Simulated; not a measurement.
AlGaN$_{2}$ under pressure: fit and missing row

AlGaN$_{2}$, P3m1, a = 3.172 Å, c = 5.143 Å. The structure is a Materials Project entry; whether it is the stable form wasn't checked. The program: PBE, PAW, 420 eV, Γ-centred 12×12×6 mesh on 4 atoms, Gaussian smearing 0.02 eV; no spin polarisation. Cell and atoms are relaxed at each pressure, and no other structure is tried, so the rows at high pressure may lie past a change of phase.

| V (Å³/atom) | P (GPa) |
| --- | --- |
| 9.065 | 59.99 |
| ? | 30.01 |
| 10.440 | 15.01 |
| 10.760 | 8.07 |
| 11.029 | 3.00 |
| 11.205 | 0.00 |
| 11.399 | -3.03 |

Question: Take V0 = 11.205 Å³/atom, fit the third-order Birch–Murnaghan form to the other rows, and predict the missing volume.

Answer: With the Eulerian strain f = ½[(V0/V)^(2/3) − 1] and y = P/[3f(1 + 2f)^(5/2)], the form is the line y = B0 + 1.5 B0 (B0′ − 4) f. Rows (f, y): 0.07588, 185.1; 0.02414, 184.2; 0.01369, 183.7; 0.00531, 183.4; -0.00569, 182.7. Means f = 0.02267, y = 183.82; Σ(Δf)² = 0.004020, ΣΔfΔy = 0.1088; the slope is their ratio. y = 183.2 + 27.07 f GPa, so B0 = 183.2 GPa and B0′ = 4 + 2 × (27.07)/(3 × 183.2) = 4.10. P = 30.01 GPa is met at f = 0.04395 (y = 184.39), so V = V0 (1 + 2f)^(−3/2) = 9.875 Å³/atom. The run gave 9.877 Å³/atom, so the fit is 0.002 Å³/atom too low, a small miss on the scale of the series.

Timing: 13 of the runs behind this (inputs of 4 atoms) took 9.6 to 45 s of wall time each (median 23 s), on one thread of Arm Neoverse V2 or Intel Xeon Platinum 8375C (Ice Lake). For example: PBE cell relaxation, 36 s. The hosts were shared, so the times are rough. The program was a development build.
